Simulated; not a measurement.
**Calculated field gradients at the nuclei for CdSe**

The cell is a structure deposited in the COD whose atoms were relaxed with PBE, the cell held.

```yaml
crystal:
  lattice:
    - [4.29900, 0.00000, 0.00000]
    - [-2.14950, 3.72304, 0.00000]
    - [0.00000, 0.00000, 7.01000]
  atoms:
    - { symbol: Cd, position: [0.33333, 0.66667, 0.00048] }
    - { symbol: Cd, position: [0.66667, 0.33333, 0.50048] }
    - { symbol: Se, position: [0.33333, 0.66667, 0.37631] }
    - { symbol: Se, position: [0.66667, 0.33333, 0.87631] }
```

Sites (sets of like atoms) are named by element and the number of their first atom in this list.

The numbers come from a DFT calculation (PBE, plane waves and PAW, scalar-relativistic, 420 eV cutoff, Γ-centred 12×12×6 k-points, Fermi–Dirac smearing 0.02 eV).

C_Q = eQV_zz/h, which is 24.18 MHz for Q = 1 b and V_zz = 10²¹ V/m²; η = (V_xx − V_yy)/V_zz.

| site | atoms (order as listed) | first shell | V_xx, V_yy, V_zz (10²¹ V/m²) | η | C_Q (MHz) |
| --- | --- | --- | --- | --- | --- |
| Cd | 1, 2 | 4 Se at 2.63 Å | -0.084, -0.084, 0.17 | 0.00 | – |
| Se | 3, 4 | 4 Cd at 2.63 Å | -0.073, -0.073, 0.15 | 0.00 | – |

An axis of threefold or higher order runs through Cd and Se, so V_zz lies along it and η is zero.

Cd, Se have no stable isotope with a ground-state quadrupole moment in the table, so no C_Q is given.

Without spin–orbit coupling (the program notes it for Cd) the gradients can shift by some per cent, and by up to a factor of two, as the program warns.

Timing: the run behind this (4 atoms in its input) needed 38 s of wall time on one thread of Intel Xeon Platinum 8375C (Ice Lake), with a peak memory of 0.68 GiB. The command was `dft run input.yaml --threads 1 --pin off --max-ram 3072MiB --backend cpu --events-out ev --progress --plain --runs-dir out`. The host was shared with other jobs. The program was a development build.
